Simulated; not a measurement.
Input file:

```yaml
crystal:
  lattice:
    - [-1.4487878161, 1.4487878161, 4.2292361878]
    - [1.4487878161, -1.4487878161, 4.2292361878]
    - [1.4487878161, 1.4487878161, -4.2292361878]
  atoms:
    - { symbol: Al, position: [0.0, 0.0, 0.0] }
    - { symbol: Cr, position: [0.3161722112, 0.3161722112, 0.0] }
    - { symbol: Cr, position: [0.6838277888, 0.6838277888, 0.0] }
basis:
  ecutwfc: 420
kpoints:
  mp_grid: { grid: [20, 20, 20] }
hamiltonian:
  xc: pbe
scf:
  occupations: { method: gaussian, width: 0.1 }
output:
  forces: true
  stress: true
  eigenvalues: true
relax:
  adjacent_minimum: "off"
  f_tol: 0.01
  max_steps: 30
  cell: { stress_tol: 0.1, fix: [volume] }
```

Command:
```bash
dft run input.yaml --threads 1 --pin off --max-ram 2560MiB --backend cpu --events-out ev --progress --plain --runs-dir out
```

Level of theory: DFT PBE, scalar-relativistic, plane waves, PAW.

Part of what the program printed, abridged (final results; tables in files aren't shown):

```
SCF 4 converged in 6 iterations: F = -7293.266586 eV  dr2 = 1.80e-14
SCF converged after 6 iterations
Free energy (F): -7293.266586 eV
Harris-Foulkes:  -7293.266586 eV  (|F-HF|=0.00e0)
Internal energy: -7293.252100 eV  (E = F + TS)
E sigma→0 (E₀):  -7293.259343 eV
Entropy (-TS):   -0.014486 eV (-4.829 meV/atom)
Fermi energy:    16.177822 eV
--- Per-component energies (eV) ---
  E_band       = -336.047734
  E_kinetic    = 718.030180
  E_local      = -3324.841394  (includes V_loc(G=0)·N_el)
  E_nonlocal   = 170.557573
  E_hartree    = 1488.597885
  E_xc         = -322.473260
  E_vxc        = -389.824202  (∫ρ·V_xc dr)
  E_paw        = -2860.202042  (= ΣΔE_a)
  E_vpaw       = -487.166371  (= ΣTr[D̂ρ^β])
  E_aug_tail   = 0.000705  (compensation charges beyond the density's cutoff)
  E_ewald      = -3162.921746
  E_smearing   = -0.014486  (= −TS)
--- Forces (eV/Å), atoms counted from 1 ---
  atom   1  Al     0.00000000     0.00000000     0.00000000
  atom   2  Cr     0.00000000     0.00000000    -0.00020892
  atom   3  Cr     0.00000000     0.00000000     0.00020892
--- Stress (GPa, compression-positive) ---
       13.041036       0.000000       0.000000
        0.000000      13.041036       0.000000
        0.000000       0.000000      12.942758
  P = ⅓ Tr σ = 13.0083 GPa (130.083 kbar)
--- Band table (eV; the first three rows and the last of 641) ---
  k-point 0: bands = ["-55.2417", "-54.9246", "-26.7085", "-26.7085", "-26.6250", "-26.3183", "-26.1054", "-26.1054", "6.4379", "12.0705", "12.7284", "13.9621", "15.5044", "16.1546", "16.1546", "16.3440", "16.3440", "16.4020", "18.6893", "18.8535"]
  k-point 1: bands = ["-55.2372", "-54.9278", "-26.7146", "-26.7075", "-26.6311", "-26.3072", "-26.1166", "-26.1057", "6.5325", "12.1095", "12.7769", "13.9688", "15.3331", "15.8385", "16.1355", "16.1468", "16.5295", "16.8706", "18.6416", "18.9211"]
  k-point 2: bands = ["-55.2243", "-54.9371", "-26.7324", "-26.7027", "-26.6493", "-26.2772", "-26.1484", "-26.1064", "6.8121", "12.2290", "12.9204", "13.9686", "15.0663", "15.2977", "16.0465", "16.1251", "16.8413", "17.3010", "18.4943", "19.1659"]
  k-point 640: bands = ["-55.2387", "-54.9275", "-26.7113", "-26.7113", "-26.5866", "-26.3596", "-26.1024", "-26.1024", "7.8916", "9.7030", "12.4921", "13.4524", "15.5495", "15.7855", "15.7855", "16.9269", "17.0980", "17.0980", "17.5802", "18.6178"]
--- Relaxed structure (3 steps of the walk, 3 accepted, 1 SCFs on fresh bases) ---
  F+E_penalty+E_count = -7293.26658560 eV   max|allowed force component| = 2.089e-4 eV/Å   (the final SCF, on the basis selected at the relaxed cell)
  cell:  # Å, volume = 35.5084 Å³
    - [-1.45011737, 1.45011737, 4.22148446]
    - [1.45011737, -1.45011737, 4.22148446]
    - [1.45011737, 1.45011737, -4.22148446]
  atoms:
    - { symbol: Al, position: [0.0, 0.0, 0.0] }
    - { symbol: Cr, position: [0.31684661, 0.31684661, 0.0] }
    - { symbol: Cr, position: [0.68315338, 0.68315338, 0.0] }
```

The relaxation met its thresholds.

Time: 73 s on 1 thread of Arm Neoverse V2, on a shared host, peak memory 0.66 GiB.

Spin polarisation was left out, and a magnetic state may lie lower.